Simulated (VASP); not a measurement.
**LuVO4: band structure with PBEsol**

The system is LuVO4.

```xyz
12
Lattice="-3.4450 3.4450 3.0546 3.4450 -3.4450 3.0546 3.4450 3.4450 -3.0546" Properties=species:S:1:pos:R:3 pbc="T T T"
Lu    0.0000    3.4450    1.5273
Lu    0.0000    0.0000    0.0000
V     0.0000    0.0000    3.0546
V     3.4450    0.0000    1.5273
O     0.0000    1.3047    1.9721
O     2.1403    0.0000    0.4448
O     3.4450    2.1403   -1.0825
O     4.7497    0.0000    0.4448
O     3.4450   -1.3047    2.6099
O     2.1403    3.4450    1.0825
O     3.4450    1.3047    2.6099
O     1.3047    0.0000    4.1372
```

```json
{
 "Program": "VASP 6.6.1",
 "Task": "band structure",
 "Functional": "PBEsol",
 "Potentials or basis": "VASP PAW PBE potentials, release 64 (Lu, V_sv, O)",
 "Cutoff": "520 eV",
 "k mesh": "6 × 6 × 6",
 "Occupations": "gaussian, width 0.03 eV",
 "Spin": "no spin polarisation",
 "Further INCAR settings": "ALGO = Fast; EDIFF = 1e-06; NBANDS = 74"
}
```

```
Pressure                : 8.2 GPa
Band gap on the k mesh  : 2.92 eV, direct
Band gap along the path : 2.92 eV, direct
```

Forces on the atoms (eV/Å):
```
Lu   0.000  0.000  0.000
Lu   0.000  0.000  0.000
V    0.000  0.000  0.000
V    0.000  0.000  0.000
O    0.000  0.002 -0.002
O   -0.002  0.000 -0.002
O    0.000 -0.002 -0.002
O    0.002  0.000 -0.002
O    0.000 -0.002  0.002
O   -0.002  0.000  0.002
O    0.000  0.002  0.002
O    0.002  0.000  0.002
```

Levels at the corners of the path, in eV from the valence-band top:
| point | band 59 | band 60 | band 61 | band 62 | band 63 | band 64 | band 65 | band 66 |
| --- | --- | --- | --- | --- | --- | --- | --- | --- |
| Γ | -0.25 | -0.13 | -0.13 | 0.00 | 2.92 | 3.60 | 3.95 | 3.98 |
| X | -0.56 | -0.56 | -0.16 | -0.16 | 3.66 | 3.66 | 3.88 | 3.88 |
| X | -0.56 | -0.56 | -0.16 | -0.16 | 3.66 | 3.66 | 3.88 | 3.88 |
| M | -0.40 | -0.40 | -0.34 | -0.34 | 3.72 | 3.72 | 4.07 | 4.07 |
| M | -0.40 | -0.40 | -0.34 | -0.34 | 3.72 | 3.72 | 4.07 | 4.07 |
| Γ | -0.25 | -0.13 | -0.13 | 0.00 | 2.92 | 3.60 | 3.95 | 3.98 |
| Γ | -0.25 | -0.13 | -0.13 | 0.00 | 2.92 | 3.60 | 3.95 | 3.98 |
| Z | -0.47 | -0.47 | -0.28 | -0.28 | 3.70 | 3.75 | 3.99 | 4.11 |
| Z | -0.47 | -0.47 | -0.28 | -0.28 | 3.70 | 3.75 | 3.99 | 4.11 |
| P | -0.68 | -0.68 | -0.24 | -0.24 | 3.84 | 3.84 | 3.90 | 3.90 |
| P | -0.68 | -0.68 | -0.24 | -0.24 | 3.84 | 3.84 | 3.90 | 3.90 |
| N | -0.60 | -0.58 | -0.14 | -0.11 | 3.75 | 3.81 | 3.84 | 3.89 |
| N | -0.60 | -0.58 | -0.14 | -0.11 | 3.75 | 3.81 | 3.84 | 3.89 |
| Z1 | -0.47 | -0.47 | -0.28 | -0.28 | 3.70 | 3.75 | 3.99 | 4.11 |
| Z1 | -0.47 | -0.47 | -0.28 | -0.28 | 3.70 | 3.75 | 3.99 | 4.11 |
| M | -0.40 | -0.40 | -0.34 | -0.34 | 3.72 | 3.72 | 4.07 | 4.07 |
| X | -0.56 | -0.56 | -0.16 | -0.16 | 3.66 | 3.66 | 3.88 | 3.88 |
| P | -0.68 | -0.68 | -0.24 | -0.24 | 3.84 | 3.84 | 3.90 | 3.90 |

It took 12 min on 4 MPI ranks on Intel(R) Xeon(R) 6975P-C (Granite Rapids) (shared host), peak memory 0.69 GiB a rank.

Caveat: the PAW data sets were made with another functional, which shifts forces and pressure a little; spin-orbit coupling is left out, which moves the levels of the heavy elements.
